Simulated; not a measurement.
Polymorphs and borrowed structures of BaWO4

BaWO4 was placed in 10 structures, taken from a database of computed structures, borrowed from other compounds or built from prototypes, and relaxed with PBEsol and then r2SCAN+rVV10 in a PAW code, symmetry kept. Energies are static, from a final single point; gaps are the least over its mesh and special points. Computed values for non-magnetic cells; some structures come from databases, others from prototypes and may be hypothetical.

```
                          start  ends in  volume (Å³/atom)  energy, r2SCAN+rVV10 (meV/atom)  gap, r2SCAN+rVV10 (eV)    shaken (PBEsol)
           AlSbO4 type (No. 65)     Cmmm             15.88                              448                    1.77      falls 275 meV
         NdInCu4 type (No. 216)    F-43m             11.77                             3881                   metal     falls 3507 meV
  database cell I4_1 (12 atoms)   I4_1/a             16.52                                0                    5.22         not tested
database cell I4_1/a (12 atoms)   I4_1/a             16.52                                0                    5.22         not tested
           CuTeO4 type (No. 65)     Cmmm             15.88                              448                    1.77      falls 275 meV
            InPS4 type (No. 82)    F-43m             41.00                              283                    5.33  returns (6 atoms)
  database cell C2/c (12 atoms)   I4_1/a             16.52                                0                    5.22         not tested
             BPS4 type (No. 23)    I-42m             18.34                               94                    5.18  returns (6 atoms)
          NaHoF4 type (No. 123)   P4/mmm             12.44                              803                   metal      falls 620 meV
             VBO4 type (No. 82)    F-43m             41.05                              283                    5.32  returns (6 atoms)
```
Energies count from the lowest cell; the last column tells what a randomly displaced small cell does when relaxed without symmetry, which tests only the distortions that fit it.

Of the symmetric cells the lowest is the one started from database cell I4_1/a (12 atoms), which ends in I4_1/a (No. 88), 94 meV an atom below the next (BPS4 type (No. 23)). Other structures, not tried here, could lie lower.

The start from database cell I4_1 (12 atoms), database cell C2/c (12 atoms) relaxes into the same structure as database cell I4_1/a (12 atoms). The start from InPS4 type (No. 82) relaxes into the same structure as VBO4 type (No. 82). The start from CuTeO4 type (No. 65) relaxes into the same structure as AlSbO4 type (No. 65). The falls are PBEsol's, in meV an atom on the shaken cell's own mesh; a cell that falls isn't a minimum, and its place in the table may change once it distorts.

The cells in order of energy (the first three):
- database cell I4_1/a (12 atoms): I4_1/a, 16.52 Å³ an atom. Ba is surrounded by 8 O at 2.72–2.77 Å; W is surrounded by 4 O at 1.78 Å; O is surrounded by 1 W at 1.78 Å and 2 Ba at 2.72–2.77 Å.
- BPS4 type (No. 23): I-42m, 18.34 Å³ an atom. Around Ba lie 8 O at 2.73–2.85 Å; around W lie 4 O at 1.78 Å; around O lie 1 W at 1.78 Å and 2 Ba at 2.73–2.85 Å.
- VBO4 type (No. 82): F-43m, 41.05 Å³ an atom. Ba is surrounded by 4 O at 2.53 Å; W is surrounded by 4 O at 1.78 Å; O is surrounded by 1 W at 1.78 Å and 1 Ba at 2.53 Å.

The lowest symmetric cell:
```xyz
12
Lattice="-2.8074 2.8074 6.2873 2.8074 -2.8074 6.2873 2.8074 2.8074 -6.2873" Properties=species:S:1:pos:R:3 pbc="T T T"
Ba    2.8074    0.0000    3.1436
Ba    0.0000    0.0000    6.2873
W     0.0000    2.8074    3.1436
W     0.0000    0.0000    0.0000
O     0.7193    1.2912   -0.9978
O     2.0881    1.5162    5.2895
O     3.5267    1.2912   -2.1459
O     1.2912    2.0881    2.1459
O     4.3235    0.7193    0.9978
O    -1.5162    2.0881    7.2850
O     1.5162    0.7193    8.4331
O    -0.7193    1.5162    4.1414
```

No spin-orbit coupling is included; it can move band edges with weight on the heavy atoms by tenths of an eV.

Wall-clock times with 6 to 12 atoms in the input: r2SCAN+rVV10 single point (10 runs), 19 to 87 s each; PBEsol relaxation (17 runs), 32 s to 16 min each; r2SCAN+rVV10 relaxation (10 runs), 45 s to 3.8 min each. They ran on 2 to 4 threads of various Arm Neoverse and Intel Xeon processors. Launch command of the longest: `dft run input.yaml --threads 2 --pin off --max-ram 2211MiB --backend cpu --events-out ev --progress --plain --runs-dir out`. This isn't a like-for-like benchmark. The hosts were shared with other jobs. The program was a development build.
